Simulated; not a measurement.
Crystal: Li2S.

```
CELL_PARAMETERS angstrom
0.00000 2.84450 2.84450
2.84450 0.00000 2.84450
2.84450 2.84450 0.00000
ATOMIC_POSITIONS crystal
S 0.00000 0.00000 0.00000
Li 0.75000 0.75000 0.75000
Li 0.25000 0.25000 0.25000
```

```yaml
Program: an electronic-structure code
Task: single point
Functional: PBEsol
Potentials_or_basis: all-electron LAPW, scalar-relativistic
Cutoff: 167 eV (chosen from the basis error)
Basis_error_allowed: 0.001 eV/atom
k_mesh: 8 × 8 × 8
Occupations: fermi-dirac, width 0.05 eV
Spin: no spin polarisation
```

On this cell: pressure -0.8 GPa; largest force zero by symmetry; band gap on the k mesh 3.22 eV, indirect (least direct gap 4.12 eV).

The same run follows on a disturbed copy (atoms moved at random, drawn with an rms of 0.05 Å):

```
CELL_PARAMETERS angstrom
0.00000 2.84450 2.84450
2.84450 0.00000 2.84450
2.84450 2.84450 0.00000
ATOMIC_POSITIONS crystal
S 0.00031 0.99598 0.01572
Li 0.73735 0.74867 0.74925
Li 0.24848 0.25826 0.24479
```

**Question.** What does the disturbed cell give?

**Answer.** The energy moves by +5.0 meV/atom; pressure -0.6 GPa; largest force 0.282 eV/Å; band gap on the k mesh 3.17 eV, indirect (least direct gap 4.07 eV).

Forces in eV/Å, atoms in the order of the input:
```
S   -0.093 -0.266  0.012
Li   0.072  0.166  0.086
Li   0.022  0.100 -0.097
```

Stress tensor (GPa, compression positive):
```
-0.60 -0.13 -0.08
-0.13 -0.68 -0.06
-0.08 -0.06 -0.55
```

A k mesh can miss the band edges.

Run times: of two timed runs behind this (PBEsol single point; inputs of 3 atoms), the shorter took 2.9 s of wall time and the longer 35 s, on 2 threads of Arm Neoverse N1. Launch command: `dft run input.yaml --threads 2 --pin off --max-ram 8192MiB --backend cpu --events-out ev --progress --plain --runs-dir out`. The hosts were shared, and the program was a development build.
